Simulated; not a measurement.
**Defects and dopants in Ga2O3**

Calculated with a plane-wave PAW code (scalar-relativistic, PAW set soft_2), not measured. The host crystal, relaxed (Kohn–Sham gap 2.01 eV):

```cif
data_structure
_symmetry_space_group_name_H-M 'C2/m'
_symmetry_Int_Tables_number 12
_cell_length_a 12.4541
_cell_length_b 3.0833
_cell_length_c 5.8776
_cell_angle_alpha 90.000
_cell_angle_beta 103.702
_cell_angle_gamma 90.000
_cell_volume 219.27
loop_
_atom_site_label
_atom_site_type_symbol
_atom_site_symmetry_multiplicity
_atom_site_Wyckoff_symbol
_atom_site_fract_x
_atom_site_fract_y
_atom_site_fract_z
_atom_site_occupancy
Ga1 Ga 4 i 0.34150 0.00000 0.68582 1
Ga2 Ga 4 i 0.41007 0.50000 0.20527 1
O1 O 4 i 0.00397 0.50000 0.74331 1
O2 O 4 i 0.32630 0.50000 0.43566 1
O3 O 4 i 0.16351 0.00000 0.10920 1
```

Atoms are relaxed in small periodic supercells at the host's cell. Formation energies are those of the neutral defect, with atoms from and to the elements' standard states and no corrections; they are left out where an element with a U changes, an open 4f shell is known to end too high at times, atoms moved far or the cell holds a carrier in a band. Distances are those to the atoms of the nearest element, out to 1.25 times the shortest (mean and range); atoms of other elements can lie among them. They are left out where the atom moved off its site or the cell is too small to hold the shell. Moments under 0.05 μB aren't shown.

| defect | method | host atoms | formation energy (eV) | moment on the added atom (μB) | nearest element, host → defect (Å) | notes |
| --- | --- | --- | --- | --- | --- | --- |
| Sc on a Ga site | PBE | 40 | -4.09 | – | 6 O: 2.03 (1.97 to 2.11) → 2.11 (2.04 to 2.19) | – |
| Ti on a Ga site | PBE | 40 | – | 0.41 | 6 O: 2.03 (1.97 to 2.11) → 2.04 (1.96 to 2.15) | c |
| Zn on a Ga site | PBE | 40 | – | 0.08 | 6 O: 2.03 (1.97 to 2.11) → 2.10 (2.02 to 2.19) | c |
| Ge on a Ga site | PBE | 40 | – | – | 6 O: 2.03 (1.97 to 2.11) → 1.97 (1.91 to 2.04) | a b c d |
| Se on an O site | PBE | 40 | ? | – | ? | – |
| Sr on a Ga site | PBE | 40 | – | – | 6 O: 2.03 (1.97 to 2.11) → 2.38 (2.29 to 2.46) | c |
| Y on a Ga site | PBE | 40 | -3.58 | – | 6 O: 2.03 (1.97 to 2.11) → 2.23 (2.15 to 2.31) | – |
| Zr on a Ga site | PBE | 40 | – | – | 6 O: 2.03 (1.97 to 2.11) → 2.11 (2.02 to 2.20) | a b c d |
| Cd on a Ga site | PBE | 40 | – | 0.09 | 6 O: 2.03 (1.97 to 2.11) → 2.23 (2.15 to 2.28) | c |

Notes: a, bands were filled unevenly over the k points at some point of the run; b, the moment set at the start was not kept; c, the neutral cell holds a carrier in a band of the host; d, the odd electron ends without a moment, so a state with one unpaired electron may lie lower.

Question: Fill in the withheld row.

Answer: formation energy (eV): 5.13; nearest element, host → defect (Å): 3 Ga: 1.90 (1.86 to 1.97) → 2.29 (2.28 to 2.30).

Among the PBE rows the formation energy rises in the order Sc on a Ga site (-4.09), Y on a Ga site (-3.58), Se on an O site (5.13).

Caveats: one start alone; small cells.

Time and hardware: 37 of the runs behind this took 5 s to 5.3 min of wall time each (median 40 s), on 8 threads of various Arm Neoverse and Intel Xeon processors. Among them: PBE single point (6 runs, 40 atoms), 5 to 9.2 s each; PBE cell relaxation (6 runs, 10 atoms), 32 to 41 s each; PBE relaxation (15 runs, 40 atoms), 24 s to 4.9 min each; PBE phonon run (4 runs), 3.7 to 5.3 min each. Launch command: `dft run input.yaml --threads 8 --pin off --max-ram 16384MiB --backend cpu --events-out ev --progress --plain --runs-dir out`. The times give a sense of scale, and aren't a controlled comparison. The machines were shared, and the program was a development build.
